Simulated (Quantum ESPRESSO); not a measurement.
**MnSe under changes of volume**

One of the cells (20.443 Å³/atom); the others are scaled copies at fixed shape and fractional positions:

```xyz
2
Lattice="0.0000 2.7343 2.7343 2.7343 0.0000 2.7343 2.7343 2.7343 0.0000" Properties=species:S:1:pos:R:3 pbc="T T T"
Se    2.7343    2.7343    2.7343
Mn    0.0000    0.0000    0.0000
```

The cell is a database's computed one.

| Quantity | Value |
| --- | --- |
| Program | Quantum ESPRESSO 7.5 |
| Functional | LDA |
| Potentials or basis | PseudoDojo 0.4.1 SR LDA standard |
| Cutoff | 1306 eV |
| Density cutoff | 5225 eV |
| k mesh | 8 × 8 × 8 |
| Occupations | fermi-dirac, width 0.05 eV |
| Spin | collinear spin, ferromagnetic start |
| Starting moments | [0.0, 4.0] μB |

```tsv
volume (Å³/atom)	energy over the lowest point (meV/atom)	pressure (GPa)	moment (μB per cell)
19.216	0.00	-6.2	4.57
19.625	16.89	-7.2	4.61
20.034	?	?	?
20.443	57.86	-9.0	4.66
20.851	81.98	-9.9	4.68
21.260	108.19	-10.5	4.70
21.669	135.82	-11.0	4.74
```

Question: What does the run at 20.034 Å³/atom give?

Answer: Energy over the lowest point 36.20 meV/atom; pressure -8.1 GPa; moment 4.64 μB per cell.

Worked out: A Birch-Murnaghan fit of order 3 (a polynomial in V^(-2/3)) to the other rows has no minimum within the range. It gives 36.17 meV/atom at 20.034 Å³/atom, against the run's 36.20, and -dE/dV = -8.1 GPa, against -8.1. A parabola through the other rows of the moment, of slope 0.0658 μB per Å³/atom there, gives 4.63 μB, against the run's 4.64.

Energies are extrapolated to zero smearing.

Caveats: a cell with one magnetic atom can't hold antiferromagnetic order, which such compounds often take.

Cost: 7 timed runs behind this (LDA single point; inputs of 2 atoms) needed 77 s to 1.7 min of wall time each (median 81 s), on one thread of AMD EPYC 7B13 (Zen 3). Launch command: `OMP_NUM_THREADS=1 pw.x -in pw.in > pw.out`. The hosts were shared, so the times are rough.
